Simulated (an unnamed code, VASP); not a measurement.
# Y2Mn2O7 in two plane-wave programs, part 2 of 2

Wanted: the spread between two codes on one cell, functional and k mesh. The cell is taken from a series of runs on this material, whose earlier steps may have relaxed, scaled, displaced or heated it; both programs get it as it stands.

VASP 6.6.1 and the unnamed code.

So far: Set-up; the unnamed code: relaxation of cell and atoms, r2SCAN.

**3. VASP: relaxation of cell and atoms, r2SCAN**

Level of this step: r2SCAN, spin-polarised from a ferromagnetic start; plane waves and PAW (Y_sv, Mn_pv, O) (VASP).

The same cell, functional, mesh and smearing now go to VASP, with its own data sets.

Lines of VASP's logs that name or quote its potential files are left out.

INCAR

```
SYSTEM = Y2Mn2O7
PREC = Accurate
ENCUT = 660
EDIFF = 1E-07
NELM = 200
ISMEAR = 0
SIGMA = 0.02
LREAL = .FALSE.
ALGO = Normal
METAGGA = R2SCAN
LASPH = .TRUE.
NBANDS = 130
ISPIN = 2
MAGMOM = 0.01 0.01 0.01 0.01 2.58 2.58 2.58 2.58 0.01 0.01 0.01 0.01 0.01 0.01 0.01 0.01 0.01 0.01 0.01 0.01 -0 -0
LMAXMIX = 4
LORBIT = 11
LWAVE = .FALSE.
LCHARG = .FALSE.
ISIF = 3
IBRION = 2
NSW = 80
EDIFFG = -0.005
GGA_COMPAT = .FALSE.
NELMIN = 4
LMIXTAU = .TRUE.
KPAR = 4
```

POSCAR

```
Y2Mn2O7
1.0
    0.0000000000      4.9549500000      4.9549500000
    4.9549500000      0.0000000000      4.9549500000
    4.9549500000      4.9549500000      0.0000000000
Y Mn O
4 4 14
Direct
    0.1250000505      0.1250000505      0.1250000505
    0.6250000505      0.1250000505      0.1250000505
    0.1250000505      0.1250000505      0.6250000505
    0.1250000505      0.6250000505      0.1250000505
    0.6250000505      0.6250000505      0.6250000505
    0.1250000505      0.6250000505      0.6250000505
    0.6250000505      0.6250000505      0.1250000505
    0.6250000505      0.1250000505      0.6250000505
    0.5471199508      0.9528800492      0.9528800492
    0.7028800492      0.2971199508      0.7028800492
    0.9528800492      0.5471199508      0.5471199508
    0.2971199508      0.7028800492      0.2971199508
    0.9528800492      0.5471199508      0.9528800492
    0.7028800492      0.7028800492      0.2971199508
    0.5471199508      0.9528800492      0.5471199508
    0.2971199508      0.2971199508      0.7028800492
    0.7028800492      0.2971199508      0.2971199508
    0.9528800492      0.9528800492      0.5471199508
    0.2971199508      0.7028800492      0.7028800492
    0.5471199508      0.5471199508      0.9528800492
    0.0000000000      0.0000000000      0.0000000000
    0.2500000000      0.2500000000      0.2500000000
```

KPOINTS

```
Automatic mesh
0
Gamma
4 4 4
0 0 0
```

Potentials, in the order of the species: Y_sv, Mn_pv and O (PBE family, release 64).

Started as:

```sh
$ mpirun -np 4 vasp_std
```

Numbers of over 12 decimals in the logs are rounded to 6 here.

What it wrote:

```text
[banner, memory and clock lines left out]
running    4 mpi-ranks, on    1 nodes
 distrk:  each k-point on    1 cores,    4 groups
 distr:  one band on    1 cores,    1 groups

 POSCAR found type information on POSCAR Y MnO
 POSCAR found :  3 types and      22 ions
|                                                                             |
|               ----> ADVICE to this user running VASP <----                  |
|                                                                             |
|     You have a (more or less) 'large supercell' and for larger cells it     |
|     might be more efficient to use real-space projection operators.         |
|     Therefore, try LREAL= Auto in the INCAR file.                           |
|     Mind: For very accurate calculation, you might also keep the            |
|     reciprocal projection scheme (i.e. LREAL=.FALSE.).                      |
|                                                                             |

|                                                                             |
|               ----> ADVICE to this user running VASP <----                  |
|                                                                             |
|     You enforced a specific xc type in the INCAR file but a different       |
|     [... a line on the potential file left out ...]
|     I HOPE YOU KNOW WHAT YOU ARE DOING!                                     |
|                                                                             |

 LDA part: xc-table for (None), standard interpolation
 POSCAR, INCAR and KPOINTS ok, starting setup
 FFT: planning ... GRIDC
 FFT: planning ... GRID_SOFT
 FFT: planning ... GRID
 WAVECAR not read
 entering main loop
       N       E                     dE             d eps       ncg     rms          rms(c)
DAV:   1     0.220329732833E+04    0.22033E+04   -0.10615E+05  4160   0.186E+03
DAV:   2    -0.776390105264E+02   -0.22809E+04   -0.20898E+04  4168   0.521E+02
DAV:   3    -0.369635576526E+03   -0.29200E+03   -0.27838E+03  4612   0.187E+02
DAV:   4    -0.390187671997E+03   -0.20552E+02   -0.20298E+02  6152   0.407E+01
DAV:   5    -0.391087369811E+03   -0.89970E+00   -0.89310E+00  6184   0.690E+00    0.958E+01
DAV:   6    -0.316282674528E+03    0.74805E+02   -0.20624E+02  5162   0.772E+01    0.866E+01
DAV:   7    -0.290952436637E+03    0.25330E+02   -0.80311E+01  4818   0.711E+01    0.602E+01
DAV:   8    -0.286130054531E+03    0.48224E+01   -0.14335E+01  5164   0.191E+01    0.230E+01
DAV:   9    -0.288444472696E+03   -0.23144E+01   -0.77746E+00  4800   0.142E+01    0.108E+01
DAV:  10    -0.287971850839E+03    0.47262E+00   -0.26544E+00  4292   0.102E+01    0.362E+00
DAV:  11    -0.289226020249E+03   -0.12542E+01   -0.61599E-01  4220   0.278E+00    0.155E+00
DAV:  12    -0.289278508266E+03   -0.52488E-01   -0.70401E-02  4472   0.112E+00    0.994E-01
DAV:  13    -0.289297954533E+03   -0.19446E-01   -0.83831E-03  4672   0.423E-01    0.400E-01
DAV:  14    -0.289300821580E+03   -0.28670E-02   -0.50481E-03  4398   0.283E-01    0.224E-01
DAV:  15    -0.289301196128E+03   -0.37455E-03   -0.58119E-04  4632   0.938E-02    0.124E-01
DAV:  16    -0.289301075580E+03    0.12055E-03   -0.86597E-05  5046   0.424E-02    0.610E-02
DAV:  17    -0.289301151029E+03   -0.75449E-04   -0.60132E-05  4300   0.285E-02    0.115E-02
DAV:  18    -0.289301149450E+03    0.15783E-05   -0.45921E-06  5006   0.109E-02    0.103E-02
DAV:  19    -0.289301159842E+03   -0.10392E-04   -0.13900E-06  4066   0.463E-03    0.517E-03
DAV:  20    -0.289301160002E+03   -0.15974E-06   -0.10352E-07  2848   0.151E-03    0.141E-03
DAV:  21    -0.289301160501E+03   -0.49934E-06   -0.13536E-07  2708   0.156E-03    0.682E-04
DAV:  22    -0.289301160255E+03    0.24585E-06   -0.18129E-08  2276   0.527E-04    0.301E-04
DAV:  23    -0.289301160275E+03   -0.19278E-07   -0.62507E-09  2178   0.326E-04
   1 F= -.28930116E+03 E0= -.28930116E+03  d E =-.289301E+03  mag=    12.0000
[...]
2 F= -.28930075E+03 E0= -.28930075E+03  d E =0.412680E-03  mag=    12.0000
[...]
3 F= -.28930255E+03 E0= -.28930255E+03  d E =-.138593E-02  mag=    12.0000
[...]
4 F= -.28930254E+03 E0= -.28930254E+03  d E =-.138271E-02  mag=    12.0000
[...]
5 F= -.28930253E+03 E0= -.28930253E+03  d E =-.136559E-02  mag=    12.0000
[...]
6 F= -.28930254E+03 E0= -.28930254E+03  d E =-.137737E-02  mag=    12.0000
 curvature:  -0.06 expect dE=-0.135E-04 dE for cont linesearch -0.169E-06
 ZBRENT: accuracy reached
 trial: gam= 0.05836 g(F)=  0.187E-03 g(S)=  0.455E-04 ort =-0.135E-03 (trialstep = 0.902E+00)
 search vector abs. value=  0.239E-03
 bond charge predicted
       N       E                     dE             d eps       ncg     rms          rms(c)
DAV:   1    -0.289302702961E+03   -0.16538E-03   -0.53004E-02  4160   0.660E-01    0.137E-01
DAV:   2    -0.289302670011E+03    0.32950E-04   -0.14087E-03  4736   0.191E-01    0.133E-01
DAV:   3    -0.289302669256E+03    0.75549E-06   -0.10765E-04  4732   0.779E-02    0.498E-02
DAV:   4    -0.289302642829E+03    0.26427E-04   -0.29572E-05  4790   0.197E-02    0.181E-02
DAV:   5    -0.289302644720E+03   -0.18910E-05   -0.76833E-06  5456   0.178E-02    0.121E-02
DAV:   6    -0.289302639444E+03    0.52759E-05   -0.20976E-06  4728   0.960E-03    0.517E-03
DAV:   7    -0.289302636669E+03    0.27754E-05   -0.51988E-07  4318   0.264E-03    0.205E-03
DAV:   8    -0.289302637445E+03   -0.77583E-06   -0.11779E-07  2694   0.162E-03    0.119E-03
DAV:   9    -0.289302637621E+03   -0.17607E-06   -0.33040E-08  2194   0.651E-04    0.711E-04
DAV:  10    -0.289302637603E+03    0.17219E-07   -0.87106E-09  2132   0.447E-04
   7 F= -.28930264E+03 E0= -.28930264E+03  d E =-.999572E-04  mag=    12.0000
 trial-energy change:   -0.000100  1 .order   -0.000127   -0.000203   -0.000051
 step:   1.2063(harm=  1.2063)  dis= 0.00117  next Energy=  -289.302673 (dE=-0.136E-03)
 reached required accuracy - stopping structural energy minimisation
```

OUTCAR, selected parts (step 3):

```text
ion  position               nearest neighbor table
   1  0.125  0.125  0.125-  22 2.15  21 2.15  18 2.45   9 2.45  13 2.45  12 2.45  16 2.45  17 2.45
                             4 3.50   2 3.50   3 3.50   3 3.50   6 3.50   8 3.50   4 3.50   6 3.50
   2  0.625  0.125  0.125-  21 2.15  22 2.15  17 2.45  15 2.45  20 2.45  14 2.45  10 2.45   9 2.45
                             8 3.50   1 3.50   7 3.50   3 3.50   5 3.50   8 3.50   4 3.50   5 3.50
   3  0.125  0.125  0.625-  21 2.15  22 2.15  16 2.45  15 2.45  11 2.45  10 2.45  19 2.45  18 2.45
                             8 3.50   1 3.50   6 3.50   1 3.50   2 3.50   4 3.50   4 3.50   5 3.50
   4  0.125  0.625  0.125-  21 2.15  22 2.15  12 2.45  11 2.45  20 2.45  19 2.45  14 2.45  13 2.45
                             7 3.50   1 3.50   6 3.50   3 3.50   5 3.50   6 3.50   1 3.50   2 3.50
   5  0.625  0.625  0.625-  11 1.91  15 1.91  20 1.91  10 1.91  19 1.91  14 1.91   2 3.50   4 3.50
                             2 3.50   3 3.50   3 3.50   4 3.50
   6  0.125  0.625  0.625-  19 1.91  18 1.91  13 1.91  12 1.91  16 1.91  11 1.91   3 3.50   4 3.50
                             1 3.50   4 3.50   1 3.50   3 3.50
   7  0.625  0.625  0.125-  14 1.91  13 1.91   9 1.91  12 1.91  17 1.91  20 1.91   2 3.50   4 3.50
                             1 3.50   2 3.50   1 3.50   4 3.50
   8  0.625  0.125  0.625-  10 1.91   9 1.91  18 1.91  17 1.91  16 1.91  15 1.91   2 3.50   3 3.50
                             1 3.50   2 3.50   1 3.50   3 3.50
   9  0.547  0.953  0.953-   7 1.91   8 1.91   1 2.45   2 2.45
  10  0.703  0.297  0.703-   8 1.91   5 1.91   2 2.45   3 2.45
  11  0.953  0.547  0.547-   5 1.91   6 1.91   3 2.45   4 2.45
  12  0.297  0.703  0.297-   6 1.91   7 1.91   4 2.45   1 2.45
  13  0.953  0.547  0.953-   6 1.91   7 1.91   1 2.45   4 2.45
  14  0.703  0.703  0.297-   7 1.91   5 1.91   2 2.45   4 2.45
  15  0.547  0.953  0.547-   5 1.91   8 1.91   2 2.45   3 2.45
  16  0.297  0.297  0.703-   6 1.91   8 1.91   3 2.45   1 2.45
  17  0.703  0.297  0.297-   7 1.91   8 1.91   2 2.45   1 2.45
  18  0.953  0.953  0.547-   6 1.91   8 1.91   1 2.45   3 2.45
  19  0.297  0.703  0.703-   6 1.91   5 1.91   3 2.45   4 2.45
  20  0.547  0.547  0.953-   5 1.91   7 1.91   2 2.45   4 2.45
  21  0.000  0.000  0.000-   2 2.15   3 2.15   4 2.15   1 2.15
  22  0.250  0.250  0.250-   1 2.15   2 2.15   3 2.15   4 2.15

  LATTYP: Found a face centered cubic cell.
 ALAT       =     9.9099000000

 Subroutine GETGRP returns: Found 48 space group operations
 (whereof 24 operations were pure point group operations)

The static configuration has the point symmetry T_d .
 The point group associated with its full space group is O_h .

 Found      8 irreducible k-points:

   k-points           NKPTS =      8   k-points in BZ     NKDIM =      8   number of bands    NBANDS=    130

   dimension x,y,z NGX =    60 NGY =   60 NGZ =   60
   dimension x,y,z NGXF=   120 NGYF=  120 NGZF=  120

   ENCUT  =  660.0 eV  48.51 Ry    6.96 a.u.  14.68 14.68 14.68*2*pi/ulx,y,z

   NELECT =     180.0000    total number of electrons

 k-points in reciprocal lattice and weights: Automatic mesh
   0.00000000  0.00000000  0.00000000       0.016
   0.25000000  0.00000000  0.00000000       0.125
   0.50000000  0.00000000  0.00000000       0.062
   0.25000000  0.25000000  0.00000000       0.094
   0.50000000  0.25000000  0.00000000       0.375
  -0.25000000  0.25000000  0.00000000       0.188
   0.50000000  0.50000000  0.00000000       0.047
  -0.25000000  0.50000000  0.25000000       0.094

 average (electrostatic) potential at core
       1 -38.5705       2 -38.5705       3 -38.5705       4 -38.5705       5 -76.7480
       6 -76.7480       7 -76.7480       8 -76.7480       9 -73.8330      10 -73.8331
      11 -73.8331      12 -73.8331      13 -73.8330      14 -73.8331      15 -73.8331
      16 -73.8331      17 -73.8331      18 -73.8330      19 -73.8331      20 -73.8331
      21 -73.9551      22 -73.9551

 E-fermi :   3.6233

 spin component 1
 k-point     1 :       0.0000    0.0000    0.0000
  band No.  band energies     occupation
    ...
     92       2.9639      1.00000
     93       2.9639      1.00000
     94       3.1220      1.00000
     95       3.1220      1.00000
     96       3.1220      1.00000
     97       5.1308      0.00000
     98       5.1310      0.00000
     99       5.7186      0.00000
    100       5.7188      0.00000
    101       5.7188      0.00000
    ...

 k-point     2 :       0.2500    0.0000    0.0000
  band No.  band energies     occupation
    ...
     92       3.0764      1.00000
     93       3.1032      1.00000
     94       3.1032      1.00000
     95       3.1275      1.00000
     96       3.1275      1.00000
     97       5.3615      0.00000
     98       5.3617      0.00000
     99       5.9134      0.00000
    100       5.9135      0.00000
    101       6.0017      0.00000
    ...

 k-point     3 :       0.5000    0.0000    0.0000
  band No.  band energies     occupation
    ...
[...]
100       6.4300      0.00000
    101       6.4303      0.00000
    ...

 k-point     4 :       0.2500    0.2500    0.0000
  band No.  band energies     occupation
    ...
     92       3.0175      1.00000
     93       3.0468      1.00000
     94       3.0468      1.00000
     95       3.2361      1.00000
     96       3.2361      1.00000
     97       5.3831      0.00000
     98       5.4961      0.00000
     99       5.7373      0.00000
    100       6.1502      0.00000
    101       6.1502      0.00000
    ...

 k-point     5 :       0.5000    0.2500    0.0000
  band No.  band energies     occupation
    ...
     92       3.1308      1.00000
     93       3.1520      1.00000
     94       3.2024      1.00000
     95       3.2466      1.00000
     96       3.3130      1.00000
     97       5.6757      0.00000
     98       5.7003      0.00000
     99       5.9786      0.00000
    100       6.4444      0.00000
    101       6.5123      0.00000
    ...

 k-point     6 :      -0.2500    0.2500    0.0000
  band No.  band energies     occupation
    ...
     92       3.1065      1.00000
     93       3.1683      1.00000
     94       3.1875      1.00000
     95       3.2297      1.00000
     96       3.2329      1.00000
     97       5.5334      0.00000
     98       5.7184      0.00000
     99       5.9113      0.00000
    100       6.2377      0.00000
    101       6.4881      0.00000
    ...

  Total        0.0390517      0.0390517      0.0390517     -0.0000000     -0.0000000      0.0000000
  in kB        0.2579104      0.2579104      0.2579104     -0.0000000     -0.0000000      0.0000000
  external PRESSURE =       0.2579104 kB  Pullay stress =       0.0000000 kB

  energy-cutoff  :      660.00
  volume of cell :      242.59
      direct lattice vectors                 reciprocal lattice vectors
    -0.000000000  4.950136685  4.950136685    -0.101007312  0.101007312  0.101007312
     4.950136685  0.000000000  4.950136685     0.101007312 -0.101007312  0.101007312
     4.950136685  4.950136685 -0.000000000     0.101007312  0.101007312 -0.101007312

 POSITION                                       TOTAL-FORCE (eV/Angst)
 -----------------------------------------------------------------------------------
      1.23753      1.23753      1.23753         0.000000      0.000000      0.000000
      1.23753      3.71260      3.71260         0.000000      0.000000      0.000000
      3.71260      3.71260      1.23753         0.000000      0.000000      0.000000
      3.71260      1.23753      3.71260         0.000000      0.000000      0.000000
      6.18767      6.18767      6.18767         0.000000      0.000000      0.000000
      6.18767      3.71260      3.71260         0.000000      0.000000      0.000000
      3.71260      3.71260      6.18767         0.000000      0.000000      0.000000
      3.71260      6.18767      3.71260         0.000000      0.000000      0.000000
      9.43203      7.42521      7.42521        -0.004240      0.000000      0.000000
      4.95014      6.95696      4.95014         0.000000     -0.004240      0.000000
      5.41838      7.42521      7.42521         0.004240      0.000000      0.000000
      4.95014      2.94331      4.95014         0.000000      0.004240      0.000000
      7.42521      9.43203      7.42521         0.000000     -0.004240      0.000000
      4.95014      4.95014      6.95696         0.000000      0.000000     -0.004240
      7.42521      5.41838      7.42521         0.000000      0.004240      0.000000
      4.95014      4.95014      2.94331         0.000000      0.000000      0.004240
      2.94331      4.95014      4.95014         0.004240      0.000000      0.000000
      7.42521      7.42521      9.43203         0.000000      0.000000     -0.004240
      6.95696      4.95014      4.95014        -0.004240      0.000000      0.000000
      7.42521      7.42521      5.41838         0.000000      0.000000      0.004240
      4.95014      0.00000      4.95014         0.000000      0.000000      0.000000
      2.47507      2.47507      2.47507         0.000000      0.000000      0.000000
 -----------------------------------------------------------------------------------
    total drift:                                0.003639      0.003639      0.004382

  FREE ENERGIE OF THE ION-ELECTRON SYSTEM (eV)
  ---------------------------------------------------
  free  energy   TOTEN  =      -289.3026376034 eV

  energy  without entropy=     -289.3026376034  energy(sigma->0) =     -289.30263760

 reached required accuracy - stopping structural energy minimisation

 total charge
# of ion       s       p       d       f       tot
--------------------------------------------------
    1        2.166   6.514   0.954   0.167   9.802
    2        2.166   6.514   0.954   0.167   9.802
    3        2.166   6.514   0.954   0.167   9.802
    4        2.166   6.514   0.954   0.167   9.802
    5        0.370   6.439   4.788   0.000  11.597
    6        0.370   6.439   4.788   0.000  11.597
    7        0.370   6.439   4.788   0.000  11.597
    8        0.370   6.439   4.788   0.000  11.597
    9        1.565   3.498   0.000   0.000   5.063
   10        1.565   3.498   0.000   0.000   5.063
   11        1.565   3.498   0.000   0.000   5.063
   12        1.565   3.498   0.000   0.000   5.063
   13        1.565   3.498   0.000   0.000   5.063
   14        1.565   3.498   0.000   0.000   5.063
   15        1.565   3.498   0.000   0.000   5.063
   16        1.565   3.498   0.000   0.000   5.063
   17        1.565   3.498   0.000   0.000   5.063
   18        1.565   3.498   0.000   0.000   5.063
   19        1.565   3.498   0.000   0.000   5.063
   20        1.565   3.498   0.000   0.000   5.063
   21        1.575   3.619   0.000   0.000   5.194
   22        1.575   3.619   0.000   0.000   5.194
--------------------------------------------------
tot         32.071 101.030  22.968   0.668 156.738

 magnetization (x)
# of ion       s       p       d       f       tot
--------------------------------------------------
    1        0.007   0.015   0.011   0.001   0.034
    2        0.007   0.015   0.011   0.001   0.034
    3        0.007   0.015   0.011   0.001   0.034
    4        0.007   0.015   0.011   0.001   0.034
    5        0.014   0.028   2.860   0.000   2.902
    6        0.014   0.028   2.860   0.000   2.902
    7        0.014   0.028   2.860   0.000   2.902
    8        0.014   0.028   2.860   0.000   2.902
    9        0.001  -0.000   0.000   0.000   0.000
   10        0.001  -0.000   0.000   0.000   0.000
   11        0.001  -0.000   0.000   0.000   0.000
   12        0.001  -0.000   0.000   0.000   0.000
   13        0.001  -0.000   0.000   0.000   0.000
   14        0.001  -0.000   0.000   0.000   0.000
   15        0.001  -0.000   0.000   0.000   0.000
   16        0.001  -0.000   0.000   0.000   0.000
   17        0.001  -0.000   0.000   0.000   0.000
   18        0.001  -0.000   0.000   0.000   0.000
   19        0.001  -0.000   0.000   0.000   0.000
   20        0.001  -0.000   0.000   0.000   0.000
   21        0.000  -0.002   0.000   0.000  -0.002
   22        0.000  -0.002   0.000   0.000  -0.002
--------------------------------------------------
tot          0.092   0.169  11.484   0.002  11.748

[... 6 further parts left out ...]
```

The magnetic state follows from one typed start and may not be the lowest.

**4. Comparison**

Known differences besides the potentials themselves: VASP starts from the moments at which the unnamed code ended; VASP keeps PBE cores, the unnamed code makes them for the functional; the data sets hold 188 valence electrons in the unnamed code (on its default PAW (the set named soft_2) files) and 180 in VASP; the cutoff is 500 eV in the unnamed code and 660 eV in VASP; site moments are counted in spheres of each program's own size. Total energies have different zeros and are not compared.

The two programs side by side:

```
                                         quantity  unnamed   VASP  difference
                                      volume (Å³)  242.46  242.59     -0.06 %
edge a after relaxation, in the typed setting (Å)   6.999   7.001     -0.02 %
                                total moment (μB)   12.00   12.00        0.00
                               moment on Mn8 (μB)    2.58    2.90       -0.32
                               moment on Mn7 (μB)    2.58    2.90       -0.32
                               moment on Mn6 (μB)    2.58    2.90       -0.32
                               moment on Mn5 (μB)    2.58    2.90       -0.32
```

**5. Outcome**

```yaml
difference_in_volume_relaxation_of_cell_and_atoms_r2scan: -0.055 %
```

The difference in volume is -0.055 % (relaxation of cell and atoms, r2SCAN), within the 1.2 % picked in this series as the mark of a large difference, as far as the stopping tolerances let one tell. The data sets hold unlike numbers of valence electrons (188 in the unnamed code and 180 in VASP), so part of the differences may come from the potentials. Such differences can come from data sets, numerical settings and the points named under the comparisons, not from the functional's error against experiment.

[Lines on the potential files, build, host, timing and source positions are cut from VASP's logs without a mark.]

[Logs are printed without paths, hosts, clocks, repeated set-up lines and the standing remarks that a program may print on its own settings, such as how far it seeks lower states.]

[Hosts, paths, dates, database ids (printed as entryN), source tags and the programs' standing remarks are cut or masked in the printed files.]

[VASP runs that did not converge can be left out without a line of their own.]
